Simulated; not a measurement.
# CrWN2 (R3m): a series of runs

The runs below take CrWN2 through band structure, phonons, with PBEsol.

All numbers are computed with an electronic-structure code; they aren't measurements. Logs are shortened: lines on timing, memory, paths and dates and some standing lists are left out, and cuts for length are marked.

**1. Starting point**

It takes space group R3m (No. 160, trigonal). The conventional cell has a = 2.857 Å, b = 2.857 Å, c = 15.989 Å, α = 90.00°, β = 90.00°, γ = 120.00°. W (site symmetry 3m) is surrounded by 6 N at 2.13 to 2.14 Å. Cr (site symmetry 3m) has 6 N at 2.11 Å as nearest neighbours. N (site symmetry 3m) has 3 Cr at 2.11 Å and 3 W at 2.13 Å as nearest neighbours. N (site symmetry 3m) is surrounded by 3 Cr at 2.11 Å and 3 W at 2.14 Å.

The cell comes from a database or a generator and needn't be the stable form of this composition.

**2. Band structure, PBEsol, non-collinear spin, ferromagnetic start, spin-orbit coupling**

File input.yaml:

```yaml
crystal:
  lattice:
    - [1.4284568561, 0.8247199504, 5.3295469576]
    - [-1.4284568561, 0.8247199504, 5.3295469576]
    - [0.0, -1.6494399008, 5.3295469576]
  atoms:
    - { symbol: W, position: [0.001612, 0.001612, 0.001612] }
    - { symbol: Cr, position: [0.167906, 0.167906, 0.167906], spin: 3.0, spin_axis: [3.0, 0.0, 0.0] }
    - { symbol: "N", position: [0.752632, 0.752632, 0.752632] }
    - { symbol: "N", position: [0.583049, 0.583049, 0.583049] }
hamiltonian:
  xc: pbesol
  pseudopotentials: { kind: paw_fr }
magnetization:
  noncollinear: true
  spin_orbit: true
kpoints:
  mp_grid: { grid: [11, 11, 11] }
  band_path:
    path:
      - [[0.0, 0.0, 0.0], [0.5, 0.0, 0.0], [0.5, 0.182630646, -0.182630646]]
      - [[0.817369354, 0.5, 0.182630646], [0.5, 0.5, 0.5], [0.0, 0.0, 0.0], [0.341315323, 0.0, -0.341315323]]
      - [[0.658684677, 0.341315323, 0.0], [0.5, 0.5, 0.0], [0.658684677, 0.658684677, 0.182630646], [0.5, 0.5, 0.5]]
      - [[0.5, 0.0, 0.0], [0.817369354, 0.341315323, 0.341315323]]
    npoints: 14
scf:
  occupations: { method: fermi_dirac, width: 0.05 }
  n_extra_bands: 10
output:
  forces: true
  stress: true
  eigenvalues: true
  fatbands: false
  write_density: true
  write_potential: true
  elf: true
  volumetric_format: npy
```

Potentials or basis: built-in PAW.

Launch:

```
dft run input.yaml --threads 2 --pin off --max-ram 5632MiB --backend cpu --events-out ev --progress --plain --runs-dir out
```

The program printed:

```text
Warning: output.stress: scf.convergence.dr2_threshold = 1e-7 eV (the SCF's general default) is looser than the 4e-10 eV advised for a printed stress (1e-10 eV for each atom of the cell: 4). What an SCF threshold leaves in a stress goes as its square root, and in the free energy as the threshold itself, and one threshold admits the most on a small cell: of the crystals measured, under no hybrid functional and no lock of the moments, on runs that ended without the residual-converged pass, on stresses that held no estimate of that error, the worst erred by over 100 MPa in a component at 1e-7 eV an atom and by under 5 at 1e-10. Set scf.convergence.dr2_threshold to 4e-10 eV or tighter. The threshold is an SCF's pass mark: one that does not reach it within its budget of iterations ends unconverged, or closes short of it on a stop that the run arms, and scf.convergence.dr2_threshold's page says what that costs each kind of run
Warning: RAYON_NUM_THREADS=2 ignored (pool sized by the plan → 2); use --threads N
basis.fft_grid_basis auto: the FFT boxes are laid along the combinations [[1, -1, 0], [0, 1, 0], [0, -1, 1]] of the cell's own vectors, 2.857, 5.579 and 2.857 Å long. The dense box has 20×40×20 points. Along the cell's own vectors, as sized, it would have 40×40×40, 4.00 times as many. Of the 2 symmetry operations that the crystal satisfies within crystal.symmetry.tolerance (time reversal apart; of a slab, those that keep its plane) the dense box along the cell's own vectors carries 2, and the one as laid loses 1 of those. basis.fft_grid_basis: typed keeps the cell's own vectors: state it where this run's energies or levels are differenced outside the engine with another run's, or held beside a run that keeps those vectors. Those combinations have planes normal to reciprocal vector 3, as the cell's own vectors have. Each planar average written beside output.write_density, output.write_potential has a row for each plane of the box: 20. The volumetric files lie along those combinations, not along the cell's own vectors: a cube or XSF file states them, and fields.json those of NumPy files.
scf.n_extra_bands = 10 over 38 filled bands (N_el = 38.0): the run solves 48 bands
Engine: dft, x86_64-unknown-linux-gnu
Pseudopotentials: kind: paw_fr
Pseudopotential: W, paw_fr, valence charge 14, recommended cutoff 420 eV (normal), W.paw#standard-fr
Pseudopotential: Cr, paw_fr, valence charge 14, recommended cutoff 420 eV (normal), Cr.paw#standard-fr
Pseudopotential: N, paw_fr, valence charge 5, recommended cutoff 420 eV (normal), N.paw#standard-fr
Functional definition: PBEsol
  exchange = pbesol_x
  correlation = pbesol_c
Crystal: 4 atoms, lattice volume = 37.672 Å³
Basis set: ecut = 420 eV, 749 PW (Γ), FFT grids on a1−a2, a2, −a2+a3, exchange–correlation on 40×80×40 points (8 copies of the dense FFT grid, shifted against one another)
Bands: 48, of which v1, the nominal top of the filled ones, is band 38 counted from 1 (37 counted from 0)
Symmetry: 2 space group operations
Magnetic group: BNS 8.32 (UNI 39), of the structure as read, at distance tolerance 3.4e-5 Å
k-points: 726 of 1331
Projection manifold: j_resolved (fully-relativistic pseudo-atomic orbitals)
Non-local potential: W, projectors of the file, l = 0: 3, l = 1: 4, l = 2: 4, l = 3: 2
Non-local potential: Cr, projectors of the file, l = 0: 3, l = 1: 4, l = 2: 6, l = 3: 2
Non-local potential: N, projectors of the file, l = 0: 2, l = 1: 4, l = 2: 2
PAW form: soft (Blöchl's): semilocal exchange-correlation on the pseudo side does not see the compensation charge
PAW frozen core: W, regenerated for the run's functional, and the local potential with it (the file was generated under x = pbe(κ = 0.804, μ = 0.2195149727645171), c = pbe(β = 0.06672455060314922))
PAW frozen core: Cr, regenerated for the run's functional, and the local potential with it (the file was generated under x = pbe(κ = 0.804, μ = 0.2195149727645171), c = pbe(β = 0.06672455060314922))
PAW frozen core: N, regenerated for the run's functional, and the local potential with it (the file was generated under x = pbe(κ = 0.804, μ = 0.2195149727645171), c = pbe(β = 0.06672455060314922))
PAW one-centre angular grid: W, 590 points (default); XC on 64 Gauss nodes
PAW one-centre angular grid: Cr, 590 points (default); XC on 64 Gauss nodes
PAW one-centre angular grid: N, 110 points (default); XC on 64 Gauss nodes
Initial density: superposition of atomic densities (chi_scale 0.1, normalization cell, long waves kept (reshape's long-wave potential 0.35 eV rms))
Starting moments: Σ|m| = 3 μB on 1 of 4 sites
Initial wavefunctions: pseudopotential atomic-orbital guess
Functional: x = pbesol(κ = 0.804, μ = 0.12345679012345678), c = pbesol(β = 0.046)
SCF iter   1: F=—  HF=-14392.752327 eV  |F-HF|=—  |Δ(HF+E_count)|=         —  Δρ=1.95e-1  dr2=4.16e1  dr2_m=3.11e-1  ethr=3.10e-3  |M|=2.63e0 ∫|m|=2.68e0 μB  |m|>n=0.0e0 m-floor=0.0e0 τ_xc=0.0e0 mc-row=0.0e0  β_m=0.30  ⟨swp⟩=6.4  Hψ=151441  notcnv=0  defer=107
preconditioner: auto → Kerker (q_TF=auto, 2.732 Å⁻¹)  [metal: Δε(μ)=0.000 eV  Ē_g=9.418 eV  σ=0.050 eV  W_gap=0.00  n_scr=16 (ndim 8)  ℏωp=28.4 eV  f_vac=0.000  D(μ)=2.80/eV (n_scr^D=30)]
spin=Noncollinear: Kerker preconditioning applied to the charge; magnetization (m_x, m_y, m_z) channels mix plain (no charge-response kernel on spin).
SCF iter   2: F=—  HF=-14389.596811 eV  |F-HF|=—  |Δ(HF+E_count)|=    3.16e0  Δρ=8.87e-2  dr2=5.71e0  dr2_m=6.79e-1  ethr=3.10e-3  |M|=2.25e0 ∫|m|=2.33e0 μB  |m|>n=0.0e0 m-floor=0.0e0 τ_xc=8.5e-4 mc-row=0.0e0  β_m=0.30  ⟨swp⟩=3.1  Hψ=74730  notcnv=0  defer=1351
[... 12 lines left out ...]
SCF iter  13: F=—  HF=-14388.763542 eV  |F-HF|=—  |Δ(HF+E_count)|=   1.59e-3  Δρ=1.13e-3  dr2=4.22e-5  dr2_m=1.11e-4  ethr=4.55e-7  |M|=1.58e0 ∫|m|=1.65e0 μB  |m|>n=0.0e0 m-floor=0.0e0 τ_xc=9.1e-4 mc-row=0.0e0  β_m=0.86  ⟨swp⟩=3.0  Hψ=71637  notcnv=0  defer=1292
SCF iter  14: F=—  HF=-14388.763777 eV  |F-HF|=—  |Δ(HF+E_count)|=   2.35e-4  Δρ=3.31e-4  dr2=2.26e-5  dr2_m=9.47e-6  ethr=1.11e-7  |M|=1.55e0 ∫|m|=1.62e0 μB  |m|>n=0.0e0 m-floor=0.0e0 τ_xc=8.5e-4 mc-row=0.0e0  β_m=0.84  ⟨swp⟩=3.0  Hψ=63609  notcnv=0  defer=1290
SCF iter  15: F=—  HF=-14388.763792 eV  |F-HF|=—  |Δ(HF+E_count)|=   1.55e-5  Δρ=1.05e-4  dr2=1.99e-6  dr2_m=9.56e-7  ethr=5.95e-8  |M|=1.54e0 ∫|m|=1.60e0 μB  |m|>n=0.0e0 m-floor=0.0e0 τ_xc=8.2e-4 mc-row=0.0e0  β_m=0.92  ⟨swp⟩=2.0  Hψ=60352  notcnv=0  defer=1281
SCF iter  16: F=—  HF=-14388.763794 eV  |F-HF|=—  |Δ(HF+E_count)|=   1.38e-6  Δρ=4.79e-5  dr2=7.51e-7  dr2_m=1.11e-7  ethr=5.25e-9  |M|=1.54e0 ∫|m|=1.60e0 μB  |m|>n=0.0e0 m-floor=0.0e0 τ_xc=8.2e-4 mc-row=0.0e0  β_m=0.88  ⟨swp⟩=2.0  Hψ=60868  notcnv=0  defer=1258
SCF iter  17: F=—  HF=-14388.763794 eV  |F-HF|=—  |Δ(HF+E_count)|=   8.82e-8  Δρ=1.31e-5  dr2=3.43e-8  dr2_m=1.50e-8  ethr=2.63e-10  |M|=1.54e0 ∫|m|=1.60e0 μB  |m|>n=0.0e0 m-floor=0.0e0 τ_xc=8.2e-4 mc-row=0.0e0  β_m=0.90  ⟨swp⟩=13.3  Hψ=252929  notcnv=0
iter 18 met the thresholds in force, and the SCF goes on: an eigenvalue changes by 1.31 meV, over its tolerance of 0.50 meV (output.eigenvalues, Limitations)
SCF iter  18: F=-14388.763794 eV  HF=-14388.763794 eV  |F-HF|=5.18e-8  |Δ(HF+E_count)|=   3.74e-8  Δρ=9.28e-6  dr2=5.41e-8  dr2_m=2.84e-9  ethr=9.03e-11  |M|=1.54e0 ∫|m|=1.60e0 μB  |m|>n=0.0e0 m-floor=0.0e0 τ_xc=8.2e-4 mc-row=0.0e0  β_m=0.92  ⟨swp⟩=8.1  Hψ=192952  notcnv=0
SCF iter  19: F=-14388.763794 eV  HF=-14388.763794 eV  |F-HF|=5.52e-9  |Δ(HF+E_count)|=   2.16e-9  Δρ=2.99e-6  dr2=5.81e-9  dr2_m=4.93e-10  ethr=9.03e-11  |M|=1.54e0 ∫|m|=1.60e0 μB  |m|>n=0.0e0 m-floor=0.0e0 τ_xc=8.2e-4 mc-row=0.0e0  ⟨swp⟩=6.1  Hψ=180636  notcnv=0
SCF 1 converged in 19 iterations: F = -14388.763794 eV  dr2 = 5.81e-9
NSCF: frozen V_eff on 130 k-points
SCF converged after 19 iterations
an eigenvalue changed by more than its tolerance at an iteration that met the thresholds in force, so the SCF went on 1 time: the last check found none over its tolerance
Magnetization: |M| = 1.5366 μB,  M = (+1.5366, +0.0000, +0.0000) μB
Absolute magnetization: 1.6031 μB (∫|m|, with the PAW one-centre terms)
  site 0: m = (+0.0279, +0.0000, -0.0000) μB, |m| = 0.0279 μB  (R = 0.88 Å)
  site 1: m = (+1.2941, +0.0000, +0.0000) μB, |m| = 1.2941 μB  (R = 0.87 Å)
  site 2: m = (-0.0093, +0.0000, +0.0000) μB, |m| = 0.0093 μB  (R = 0.87 Å)
  site 3: m = (+0.0066, +0.0000, -0.0000) μB, |m| = 0.0066 μB  (R = 0.87 Å)
Free energy (F): -14388.763794 eV
Harris-Foulkes:  -14388.763794 eV  (|F-HF|=5.52e-9)
Internal energy: -14388.738912 eV  (E = F + TS)
E sigma→0 (E₀):  -14388.751353 eV
Entropy (-TS):   -0.024881 eV (-6.220 meV/atom)
Fermi energy:    20.456364 eV
--- Per-component energies (eV) ---
  E_band       = -175.538988
  E_kinetic    = 1058.459929
  E_local      = -2093.002357  (includes V_loc(G=0)·N_el)
  E_nonlocal   = 170.293545
  E_hartree    = 831.155752
  E_xc         = -523.674659
  E_vxc        = -569.619066  (∫ρ·V_xc dr)
  E_paw        = -9869.240361  (= ΣΔE_a)
  E_vpaw       = -403.981015  (= ΣTr[D̂ρ^β])
  E_aug_tail   = 0.000432  (compensation charges beyond the density's cutoff)
  E_ewald      = -3963.174708
  E_core_change = 0.443516  (= ΣΔE_core)
  E_smearing   = -0.024881  (= −TS)
  E_closure    = 0.000000  (closes the sum)
  Σ components = -14388.763794   (vs F -14388.763794, Δ=0.00e0)
--- Forces (eV/Å), atoms counted from 1 ---
  atom   1  W      0.00000000     0.00011512    -0.18332923
  atom   2  Cr     0.00000000    -0.00092074    -0.24054479
  atom   3  N      0.00000000     0.00052857     0.13900348
  atom   4  N      0.00000000     0.00027706     0.28487310
  max |Σ_I F_I| component: 2.56e-6 eV/Å
--- Stress (GPa, compression-positive) ---
       -7.698013       0.000000       0.000000
        0.000000      -7.705791      -0.003795
        0.000000      -0.003795     -12.341637
  P = ⅓ Tr σ = -9.2485 GPa (-92.485 kbar)
--- Band table (eV; the first three rows and the last of 726) ---
  k-point 0: bands = ["-54.9346", "-54.9136", "-52.1957", "-50.6748", "-26.2656", "-26.2546", "-24.1174", "-23.7739", "-23.3044", "-22.4758", "-21.8464", "-21.7741", "-16.6736", "-16.6544", "-16.0982", "-16.0981", "1.7308", "1.7757", "4.4568", "4.4803", "10.2444", "10.3497", "15.0973", "15.0973", "15.2330", "15.2338", "15.3540", "15.3541", "15.4796", "15.4805", "16.2307", "16.6759", "17.1741", "17.1828", "18.9807", "18.9811", "20.1919", "20.2069", "20.3853", "20.3920", "20.7860", "20.9095", "20.9426", "21.4207", "21.6140", "21.6143", "21.9329", "21.9330"]
  k-point 1: bands = ["-54.9287", "-54.9077", "-52.1931", "-50.6720", "-26.2808", "-26.2694", "-24.1229", "-23.7786", "-23.3150", "-22.4762", "-21.8518", "-21.7920", "-16.6845", "-16.6630", "-16.1608", "-16.1590", "1.9061", "1.9524", "4.4215", "4.4406", "10.4846", "10.5887", "14.7250", "14.7565", "15.0522", "15.0693", "15.2861", "15.2919", "15.4767", "15.4918", "16.2428", "16.5928", "16.8333", "16.9770", "18.8431", "19.0342", "19.9330", "20.1515", "20.3873", "20.4532", "20.7134", "20.8795", "21.0351", "21.4837", "21.7533", "21.9164", "22.1541", "22.1834"]
  k-point 2: bands = ["-54.9128", "-54.8918", "-52.1861", "-50.6646", "-26.3214", "-26.3100", "-24.1398", "-23.7911", "-23.3419", "-22.4773", "-21.8660", "-21.8389", "-16.7265", "-16.6992", "-16.3104", "-16.3029", "2.3919", "2.4374", "4.3238", "4.3444", "11.0878", "11.1853", "13.7882", "13.8465", "14.5551", "14.7462", "14.8993", "15.0993", "15.6754", "15.6758", "15.7795", "15.9958", "16.8252", "17.0971", "18.3996", "19.2215", "19.3757", "19.7833", "20.2314", "20.3486", "20.7543", "21.0975", "21.3731", "21.8081", "22.1575", "22.4769", "22.6854", "22.7492"]
  k-point 725: bands = ["-54.9346", "-54.9136", "-52.1958", "-50.6748", "-26.2653", "-26.2544", "-24.1175", "-23.7739", "-23.3044", "-22.4757", "-21.8464", "-21.7740", "-16.6745", "-16.6555", "-16.0982", "-16.0981", "1.7670", "1.8114", "4.3841", "4.4096", "10.3490", "10.4512", "14.9155", "15.0015", "15.1313", "15.1320", "15.4545", "15.5293", "15.6244", "15.6701", "15.9533", "16.2715", "17.3945", "17.5357", "18.9287", "18.9507", "20.0846", "20.1395", "20.1632", "20.3092", "20.7533", "20.9485", "20.9763", "21.3745", "21.5692", "21.8855", "21.9726", "21.9821"]
```

Wall time 3.7 min (2 threads of Intel Xeon 6975P-C (Granite Rapids), shared host); peak memory 2.2 GiB.

Results:

| Property | Result |
| --- | --- |
| Free energy | -14388.7638 eV |
| Pressure | -9.2 GPa |
| Largest force | 0.285 eV/Å |
| Band gap on the k mesh | none (metal or under the smearing width) |
| Net moment | 1.54 μB per cell |
| Absolute moment | 1.60 μB per cell |

Forces in eV/Å, atoms in the order of the input:
```
W    0.000  0.000 -0.183
Cr   0.000 -0.001 -0.241
N    0.000  0.001  0.139
N    0.000  0.000  0.285
```

Levels at the corners of the path, in eV from the Fermi level:
```
point  band 34  band 35  band 36  band 37  band 38  band 39  band 40  band 41  band 42  band 43
    Γ    -3.27    -1.48    -1.48    -0.26    -0.25    -0.07    -0.06     0.33     0.45     0.49
    L    -2.69    -2.46    -1.48    -0.07     0.31     1.19     1.60     1.66     1.82     1.92
   B1    -1.90    -0.96    -0.67    -0.38     0.18     0.33     0.88     0.92     1.13     1.52
    B    -1.91    -0.99    -0.67    -0.37     0.17     0.37     0.80     0.92     1.30     1.58
    Z    -2.01    -1.73    -1.39    -1.28    -1.28    -1.14    -1.14    -0.49     0.01     0.04
    Γ    -3.27    -1.48    -1.48    -0.26    -0.25    -0.07    -0.06     0.33     0.45     0.49
    X    -1.88    -0.94    -0.62    -0.46     0.13     0.44     0.80     1.00     1.10     1.63
    Q    -1.89    -0.96    -0.61    -0.46     0.18     0.40     0.80     1.00     1.15     1.60
    F    -3.78    -1.26    -0.41    -0.13     0.02     0.15     0.76     1.31     1.68     2.05
   P1    -3.59    -1.54    -0.66    -0.10     0.22     0.32     1.10     1.45     1.67     1.90
    Z    -2.01    -1.73    -1.39    -1.28    -1.28    -1.14    -1.14    -0.49     0.01     0.04
    L    -2.69    -2.46    -1.48    -0.07     0.31     1.19     1.60     1.66     1.82     1.92
    P    -3.57    -1.54    -0.67    -0.10     0.22     0.33     1.09     1.44     1.67     1.92
```

Moments on the atoms (μB; x, y, z):
```
W   0.04 0.00 0.00
Cr  1.35 0.00 0.00
N   0.11 0.00 0.00
N   0.13 0.00 0.00
```

Caveat: the pressure holds a Pulay correction of +0.6 GPa for the finite cutoff; a cell with one magnetic atom can't hold antiferromagnetic order, which such compounds often take; the PAW data sets come from PBE, with cores solved anew for the run's functional, which leaves a small shift of forces and pressure; the thresholds are loose for stress. With open d or f shells a metallic result of PBEsol can be an artefact of self-interaction; +U or a hybrid may open a gap.

[end of part 1 of 2]
